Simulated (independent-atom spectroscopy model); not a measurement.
MgTePb₂O₆: neutron scattering length density

Material: MgTePb₂O₆, density 8.6 g/cm³ (from a cell in the Crystallography Open Database). Calculated from tabulated bound coherent scattering lengths (real part) and cross sections, with absorption scaled as 1/v; nuclear scattering only.

Input settings:

```yaml
task: "neutron"
elements: ["Mg", "Te", "Pb", "O"]
counts: [1, 1, 2, 6]
density: 8.6   # g/cm^3
wavelength: 2.5   # A
hydrogen: "none present"
```

Wavelength 2.5 Å.

| Quantity | Value |
| --- | --- |
| Scattering length density | 5.06 × 10⁻⁶ Å⁻² |
| Critical q | 0.0159 Å⁻¹ |
| Absorption coefficient | 0.0555 cm⁻¹ |
| Incoherent coefficient | 0.00138 cm⁻¹ |
| N × coherent cross section (no crystal structure) | 0.434 cm⁻¹ |
| 1/e length, absorption and incoherent | 176 mm |
| X-ray scattering length density at Cu Kα (rₑNΣf₁, Henke) | 59.3 × 10⁻⁶ Å⁻² |
